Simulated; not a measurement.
**TiZn: how the free axis answers a strain**

TiZn, Pm-3m, a = 3.145 Å. The structure is a Materials Project entry; whether it is the stable form wasn't checked. The program: PBE, PAW, 420 eV, Γ-centred 14×14×14 mesh on 2 atoms, Gaussian smearing 0.10 eV; no spin polarisation. Series: uniaxial strain along a, with b, c and atoms relaxed; x is the strain in per cent. y is the change of c in per cent of 3.145 Å.

| x (%) | y (%) |
| --- | --- |
| -4.5 | 1.99 |
| -3.0 | ? |
| -1.5 | 0.64 |
| 0.0 | 0.00 |
| 1.5 | -0.65 |
| 3.0 | -1.28 |
| 4.5 | -1.92 |

Question: Fit y = c1 x + c2 x² to the other rows, say what c1 measures, and predict the missing y.

Answer: Least squares on the rows shown. y = −0.4336 x + 0.001738 x². So −c1 = 0.434 is Poisson's ratio for this pair of axes. At x = -3.0 the fit asked for gives 1.32 %. The run gave 1.30 %, so the fit is 0.02 % too high, a small miss on the scale of the series.

Wall time of the runs with 2 atoms in the input, where recorded: PBE single point, 3.5 s; PBE cell relaxation (6 runs), 38 to 43 s each. They ran on one thread (processor not recorded). This isn't a like-for-like benchmark. The program was a development build.
